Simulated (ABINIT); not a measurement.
# HfS2 (P-3m1) in ABINIT: a series of runs

Aim: see how the results for HfS2 move with the level of theory and the settings. Levels: PBEsol, PW91, PBE. Tasks: band structure.

Everything below comes from runs of ABINIT 10.8.3 (patched build). Logs are shortened: lines on timing, memory, paths and dates and some standing lists are left out, and cuts for length are marked. The log counts tension as positive stress, the text compression.

**The experiment to reproduce.**

“Stress-Tuned Optical Transitions in Layered 1T-MX2 (M=Hf, Zr, Sn; X=S, Se) Crystals”, 2022, pmc:9565717 quotes, for a bulk crystal of HfS2: band gap 1.96 eV (indirect).

How close the calculation comes is told below.

## Step 1: Starting point

It takes space group P-3m1 (No. 164, trigonal). The conventional cell has a = 3.640 Å, b = 3.640 Å, c = 6.056 Å, α = 90.00°, β = 90.00°, γ = 120.00°. Around Hf (site symmetry -3m) lie 6 S at 2.54 Å. Around S (site symmetry 3m) lie 3 Hf at 2.54 Å.

The cell is a database's computed one.

## Step 2: Band structure, PBEsol

File run.abi:

```
ndtset 2

pp_dirpath "./"
pseudos "Hf.GGA_PBE-JTH.xml, S.GGA_PBE-JTH.xml"

acell 3*1.0 Angstrom
rprim
     3.6396641800     0.0000000000     0.0000000000
    -1.8198320900     3.1520416411     0.0000000000
     0.0000000000     0.0000000000     6.0555624700
ntypat 2
znucl 72 16
natom 3
typat 1 2 2
xcart
     0.0000000000     0.0000000000     0.0000000000
    -0.0000000002     2.1013610942     1.4294031071
     1.8198320902     1.0506805469     4.6261593629 Angstrom

ecut 544.227725 eV
pawecutdg 40.0

ixc -116133

occopt 3
tsmear 0.05 eV

nstep 100

iomode 3
prtwf 0
prteig 0
prtebands 0
enunit 1
prtden1 1

kptopt1 1
ngkpt1 8 8 5
nshiftk1 1
shiftk1 0.0 0.0 0.0
nband1 16
tolvrs1 1.0e-9

iscf2 -2
getden2 1
nband2 20
nbdbuf2 2
tolwfr2 1.0e-12
kptopt2 -7
ndivsm2 5
prteig2 1
kptbounds2
     0.0000000000     0.0000000000     0.0000000000
     0.5000000000     0.0000000000     0.0000000000
     0.3333333333     0.3333333333     0.0000000000
     0.0000000000     0.0000000000     0.0000000000
     0.0000000000     0.0000000000     0.5000000000
     0.5000000000     0.0000000000     0.5000000000
     0.3333333333     0.3333333333     0.5000000000
     0.0000000000     0.0000000000     0.5000000000
```

Potentials or basis: JTH PAW PBE v2.0.

On the command line:

```sh
$ abinit run.abi > log 2>&1
```

run.abo:

```text
.Version 10.8.3 of ABINIT
 DATASET    1 : space group P-3 m 1 (#164); Bravais hP (primitive hexag.)
================================================================================
 Values of the parameters that define the memory need for DATASET  1.
     intxc =       0    ionmov =       0      iscf =      17    lmnmax =      18
     lnmax =       6     mgfft =      48  mpssoang =       3    mqgrid =    3258
     natom =       3  nloc_mem =       2    nspden =       1   nspinor =       1
    nsppol =       1      nsym =      12    n1xccc =       1    ntypat =       2
    occopt =       3   xclevel =       2
       mpw =        2020          nfft =       43200          nkpt =          40
 PAW method is used; the additional fine FFT grid is defined by:
   mgfftf=        72    nfftf =    115200
================================================================================
================================================================================

 DATASET    2 : space group P-3 m 1 (#164); Bravais hP (primitive hexag.)
================================================================================
 Values of the parameters that define the memory need for DATASET  2.
     intxc =       0    ionmov =       0      iscf =      -2    lmnmax =      18
     lnmax =       6     mgfft =      48  mpssoang =       3    mqgrid =    3258
     natom =       3  nloc_mem =       2    nspden =       1   nspinor =       1
    nsppol =       1      nsym =      12    n1xccc =       1    ntypat =       2
    occopt =       3   xclevel =       2
       mpw =        2018          nfft =       43200          nkpt =          60
 PAW method is used; the additional fine FFT grid is defined by:
   mgfftf=        72    nfftf =    115200
================================================================================
================================================================================

--------------------------------------------------------------------------------
------------- Echo of variables that govern the present computation ------------
--------------------------------------------------------------------------------
 -outvars: echo values of preprocessed input variables --------
            acell      1.8897261259E+00  1.8897261259E+00  1.8897261259E+00 Bohr
              amu      1.78490000E+02  3.20660000E+01
             ecut      2.00000000E+01 Hartree
           enunit           1
           getden1          0
           getden2          1
             iscf1         17
             iscf2         -2
                       outvar_i_n : Printing only first  50 k-points.
              ixc     -116133
           jdtset        1    2
                       outvar_i_n : Printing only first  50 k-points.
           kptopt1          1
           kptopt2         -7
         kptrlatt        8    0    0      0    8    0      0    0    5
          kptrlen1     5.50237479E+01
          kptrlen2     3.00000000E+01
            natom           3
            nband1         16
            nband2         20
           nbdbuf1          0
           nbdbuf2          2
           ndtset           2
           ndivsm1          0
           ndivsm2          5
            ngfft          30      30      48
          ngfftdg          40      40      72
             nkpt1         40
             nkpt2         60
            nstep         100
             nsym          12
           ntypat           2
           occopt           3
        pawecutdg      4.00000000E+01 Hartree
         pawxcdev           0
        prtebands           0
           prteig1          0
           prteig2          1
            prtwf           0
            rprim      3.6396641800E+00  0.0000000000E+00  0.0000000000E+00
                      -1.8198320900E+00  3.1520416411E+00  0.0000000000E+00
                       0.0000000000E+00  0.0000000000E+00  6.0555624700E+00
           shiftk1     0.00000000E+00  0.00000000E+00  0.00000000E+00
           shiftk2     5.00000000E-01  5.00000000E-01  5.00000000E-01
          spgroup         164
           tolvrs1     1.00000000E-09
           tolvrs2     0.00000000E+00
           tolwfr1     0.00000000E+00
           tolwfr2     1.00000000E-12
           tsmear      1.83746611E-03 Hartree
            typat      1  2  2
           useylm           1
                       outvars : Printing only first  50 k-points.
           xangst      0.0000000000E+00  0.0000000000E+00  0.0000000000E+00
                       1.0986646858E-17  2.1013610941E+00  1.4294031071E+00
[... 225 lines left out ...]
meta: {optdriver: 0, ionmov: 0, optcell: 0, iscf: -2, paral_kgb: 0, }
...

 mkfilename : getden/=0, take file _DEN from output of DATASET   1.

 Real(R)+Recip(G) space primitive vectors, cartesian coordinates (Bohr,Bohr^-1):
 R(1)=  6.8779685  0.0000000  0.0000000  G(1)=  0.1453918  0.0839420  0.0000000
 R(2)= -3.4389842  5.9564954  0.0000000  G(2)=  0.0000000  0.1678840  0.0000000
 R(3)=  0.0000000  0.0000000 11.4433546  G(3)=  0.0000000  0.0000000  0.0873870
 Unit cell volume ucvol=  4.6881808E+02 bohr^3
 Angles (23,13,12)=  9.00000000E+01  9.00000000E+01  1.20000000E+02 degrees

 Coarse grid specifications (used for wave-functions):

 getcut: wavevector=  0.0000  0.0000  0.0000  ngfft=  30  30  48
         ecut(hartree)=     20.000   => boxcut(ratio)=   2.08357

 Fine grid specifications (used for densities):

 getcut: wavevector=  0.0000  0.0000  0.0000  ngfft=  40  40  72
         ecut(hartree)=     40.000   => boxcut(ratio)=   2.04270
--------------------------------------------------------------------------------

================================================================================
 Non-SCF case, kpt    1 (  0.00000  0.00000  0.00000), residuals and eigenvalues=
  9.53E-13  4.26E-13  3.67E-13  9.44E-13  5.70E-13  4.01E-13  7.38E-13  3.69E-13
  6.92E-13  4.88E-13  8.42E-13  3.84E-13  5.02E-13  5.36E-13  4.76E-13  3.63E-13
  3.84E-13  3.84E-13  3.14E-13  5.86E-09
 -2.2374E+00 -1.0854E+00 -1.0812E+00 -1.0812E+00 -4.3775E-01 -3.7619E-01
 -1.2882E-01 -6.1326E-02 -6.1326E-02  3.7550E-02  3.8813E-02  3.8813E-02
  1.1211E-01  1.1211E-01  1.3670E-01  2.3612E-01  2.4424E-01  2.4424E-01
  2.5101E-01  3.8943E-01
 Non-SCF case, kpt    2 (  0.05000  0.00000  0.00000), residuals and eigenvalues=
  5.44E-13  4.46E-13  8.83E-13  4.52E-13  9.04E-13  9.65E-13  2.80E-13  9.62E-13
  9.02E-13  3.99E-13  6.79E-13  2.80E-13  8.72E-13  7.61E-13  8.70E-13  8.47E-13
[... 455 lines left out ...]
  8.24E-13  5.07E-13  4.52E-13  5.57E-13  5.50E-13  5.08E-13  6.44E-13  4.95E-13
  6.59E-13  9.75E-13  2.29E-10  3.39E-05
 -2.2374E+00 -1.0854E+00 -1.0814E+00 -1.0813E+00 -4.3060E-01 -3.8653E-01
 -9.4131E-02 -6.5160E-02 -5.9733E-02 -1.5181E-02  2.7526E-02  3.2184E-02
  1.1258E-01  1.1450E-01  1.4934E-01  2.4473E-01  2.5474E-01  2.7498E-01
  3.0923E-01  3.7040E-01
 Non-SCF case, kpt   60 (  0.00000  0.00000  0.50000), residuals and eigenvalues=
  9.25E-13  7.51E-13  3.42E-13  3.18E-13  6.13E-13  4.53E-13  7.97E-13  4.33E-13
  4.14E-13  5.88E-13  3.55E-13  7.34E-13  7.92E-13  9.60E-13  9.28E-13  5.58E-13
  4.56E-13  8.23E-13  4.15E-12  7.02E-06
 -2.2374E+00 -1.0854E+00 -1.0812E+00 -1.0812E+00 -4.3179E-01 -3.8651E-01
 -9.5222E-02 -6.0366E-02 -6.0366E-02 -2.0438E-02  3.5489E-02  3.5489E-02
  1.1099E-01  1.1099E-01  1.4585E-01  2.5608E-01  2.5608E-01  2.6292E-01
  3.0701E-01  3.6686E-01

--- !ResultsGS
iteration_state: {dtset: 2, }
comment   : Summary of ground state results
lattice_vectors:
- [  6.8779685,   0.0000000,   0.0000000, ]
- [ -3.4389842,   5.9564954,   0.0000000, ]
- [  0.0000000,   0.0000000,  11.4433546, ]
lattice_lengths: [   6.87797,    6.87797,   11.44335, ]
lattice_angles: [ 90.000,  90.000, 120.000, ] # degrees, (23, 13, 12)
lattice_volume:   4.6881808E+02
convergence: {deltae:  0.000E+00, res2:  0.000E+00, residm:  9.965E-13, diffor:  0.000E+00, }
etotal    :  -7.08714816E+01
entropy   :   0.00000000E+00
fermie    :   6.06996453E-02
cartesian_stress_tensor: null
pressure_GPa: null
xred      :
- [  0.0000E+00,   0.0000E+00,   0.0000E+00, Hf]
- [  3.3333E-01,   6.6667E-01,   2.3605E-01,  S]
- [  6.6667E-01,   3.3333E-01,   7.6395E-01,  S]
cartesian_forces: null
force_length_stats: {min: null, max: null, mean: null, }
...

 Integrated electronic density in atomic spheres:
 ------------------------------------------------
 Atom  Sphere_radius  Integrated_density
    1        2.41119          9.41508125
    2        1.90380          3.59337955
    3        1.90380          3.59337955

================================================================================

 ----iterations are completed or convergence reached----

 Mean square residual over all n,k,spin=   59.578E-14; max=  99.654E-14
 reduced coordinates (array xred) for    3 atoms
       0.000000000000      0.000000000000      0.000000000000
       0.333333333333      0.666666666667      0.236047949993
       0.666666666667      0.333333333333      0.763952050007

 cartesian coordinates (angstrom) at end:
    1      0.00000000000000     0.00000000000000     0.00000000000000
    2      0.00000000000000     2.10136109406667     1.42940310710000
    3      1.81983209000000     1.05068054703333     4.62615936290000
 length scales=  1.889726125908  1.889726125908  1.889726125908 bohr
              =  1.000000000000  1.000000000000  1.000000000000 angstroms
 Eigenvalues (   eV  ) for nkpt=  60  k points:
 kpt#   1, nband= 20, wtk=  1.00000, kpt=  0.0000  0.0000  0.0000 (reduced coord)
 -60.88318  -29.53539  -29.42133  -29.42133  -11.91168  -10.23654   -3.50542   -1.66876
  -1.66876    1.02178    1.05615    1.05615    3.05072    3.05072    3.71982    6.42521
   6.64600    6.64600    6.83033   10.59694
 kpt#   2, nband= 20, wtk=  1.00000, kpt=  0.0500  0.0000  0.0000 (reduced coord)
 -60.88303  -29.53449  -29.42617  -29.42242  -11.88197  -10.24126   -3.46992   -1.71080
  -1.65229    0.84138    0.97267    1.04512    3.08192    3.15038    3.76538    6.37547
   6.56031    6.63273    7.20951   10.54512
 kpt#   3, nband= 20, wtk=  1.00000, kpt=  0.1000  0.0000  0.0000 (reduced coord)
 -60.88258  -29.53181  -29.44013  -29.42555  -11.79468  -10.25493   -3.36535   -1.81842
  -1.60550    0.32539    0.76915    1.08369    3.08016    3.39937    3.90682    6.16237
   6.60865    6.92642    7.75853   10.41941
 kpt#   4, nband= 20, wtk=  1.00000, kpt=  0.1500  0.0000  0.0000 (reduced coord)
 -60.88189  -29.52764  -29.46173  -29.43040  -11.65542  -10.27595   -3.19870   -1.95180
  -1.53642   -0.31158    0.52351    1.06920    2.99500    3.71100    4.10730    6.10621
   6.60929    7.45329    8.33857   10.32642
 kpt#   5, nband= 20, wtk=  1.00000, kpt=  0.2000  0.0000  0.0000 (reduced coord)
[... 209 lines left out ...]
  -1.53068   -0.27386    0.14296    0.30918    3.31777    3.35342    4.67073    6.03565
   6.62372    8.57033    8.84272   10.15753
 kpt#  58, nband= 20, wtk=  1.00000, kpt=  0.0606  0.0606  0.5000 (reduced coord)
 -60.88252  -29.53152  -29.44178  -29.42613  -11.62225  -10.51933   -2.47803   -2.03126
  -1.58033   -0.12599    0.26174    0.63490    3.17703    3.26110    4.33014    6.29303
   6.81571    7.97454    8.59352   10.24033
 kpt#  59, nband= 20, wtk=  1.00000, kpt=  0.0303  0.0303  0.5000 (reduced coord)
 -60.88301  -29.53446  -29.42664  -29.42252  -11.71723  -10.51806   -2.56144   -1.77309
  -1.62543   -0.41310    0.74903    0.87577    3.06343    3.11575    4.06368    6.65947
   6.93179    7.48247    8.41454   10.07913
 kpt#  60, nband= 20, wtk=  1.00000, kpt=  0.0000  0.0000  0.5000 (reduced coord)
 -60.88318  -29.53546  -29.42131  -29.42131  -11.74968  -10.51759   -2.59112   -1.64265
  -1.64265   -0.55613    0.96571    0.96571    3.02014    3.02014    3.96871    6.96828
   6.96828    7.15447    8.35416    9.98290

== END DATASET(S) ==============================================================
================================================================================

 -outvars: echo values of variables after computation  --------
            acell      1.8897261259E+00  1.8897261259E+00  1.8897261259E+00 Bohr
           etotal1    -7.0871481614E+01
            fcart1     2.6099229997E-29  1.5068397464E-29  7.2280144832E-20
                      -1.3049614998E-28  1.5068397464E-29 -9.1698134512E-04
                       1.0439691999E-28 -3.0136794929E-29  9.1698134512E-04
            rprim      3.6396641800E+00  0.0000000000E+00  0.0000000000E+00
                      -1.8198320900E+00  3.1520416411E+00  0.0000000000E+00
                       0.0000000000E+00  0.0000000000E+00  6.0555624700E+00
           strten1     7.7058703255E-05  7.7058703423E-05  2.0151153898E-05
                       0.0000000000E+00  0.0000000000E+00  0.0000000000E+00
           xangst      0.0000000000E+00  0.0000000000E+00  0.0000000000E+00
                       1.0986646858E-17  2.1013610941E+00  1.4294031071E+00
                       1.8198320900E+00  1.0506805470E+00  4.6261593629E+00
             xred      0.0000000000E+00  0.0000000000E+00  0.0000000000E+00
                       3.3333333333E-01  6.6666666667E-01  2.3604794999E-01
                       6.6666666667E-01  3.3333333333E-01  7.6395205001E-01
 Calculation completed.
```

Run time: 91 s. Hardware: 1 thread of Arm Neoverse V2, shared host; peak memory 0.15 GiB.

Results:

```yaml
Free_energy: -1928.5113 eV
Pressure: -1.7 GPa
Largest_force: 0.047 eV/Å
Band_gap_on_the_k_mesh: 1.13 eV, indirect (least direct gap 1.85 eV)
Band_gap_along_the_path: 1.11 eV, indirect (least direct gap 1.92 eV)
Valence_electrons_inside_the_program's_atomic_spheres: Hf 9.42; S 3.59
```

Forces in eV/Å, atoms in the order of the input:
```
Hf   0.000  0.000  0.000
S    0.000  0.000 -0.047
S    0.000  0.000  0.047
```

Stress tensor (GPa, compression positive):
```
-2.27  0.00  0.00
 0.00 -2.27  0.00
 0.00  0.00 -0.59
```

Levels at the corners of the path, in eV from the valence-band top:
| point | band 8 | band 9 | band 10 | band 11 | band 12 | band 13 | band 14 | band 15 | band 16 | band 17 |
| --- | --- | --- | --- | --- | --- | --- | --- | --- | --- | --- |
| Γ | -2.76 | -2.76 | -0.07 | -0.03 | -0.03 | 1.96 | 1.96 | 2.63 | 5.34 | 5.56 |
| M | -2.87 | -2.44 | -2.41 | -1.77 | -1.24 | 1.26 | 4.01 | 4.02 | 6.28 | 6.46 |
| K | -3.49 | -3.49 | -2.04 | -2.04 | -1.63 | 2.55 | 3.70 | 3.70 | 5.68 | 5.68 |
| Γ | -2.76 | -2.76 | -0.07 | -0.03 | -0.03 | 1.96 | 1.96 | 2.63 | 5.34 | 5.56 |
| A | -2.73 | -2.73 | -1.64 | -0.12 | -0.12 | 1.93 | 1.93 | 2.88 | 5.88 | 5.88 |
| L | -3.35 | -2.55 | -2.29 | -1.06 | -0.91 | 1.11 | 4.00 | 4.05 | 5.71 | 6.02 |
| H | -3.64 | -3.64 | -2.05 | -1.76 | -1.76 | 2.72 | 3.39 | 3.39 | 6.20 | 6.20 |
| A | -2.73 | -2.73 | -1.64 | -0.12 | -0.12 | 1.93 | 1.93 | 2.88 | 5.88 | 5.88 |

Caveat: the PAW data sets were made with another functional, which shifts forces and pressure a little; spin-orbit coupling is left out, which moves the levels of the heavy elements; this functional lacks dispersion, which binds the layers, so the pressure and a relaxed spacing across them are unreliable.

(Part 1 of 2 ends here.)
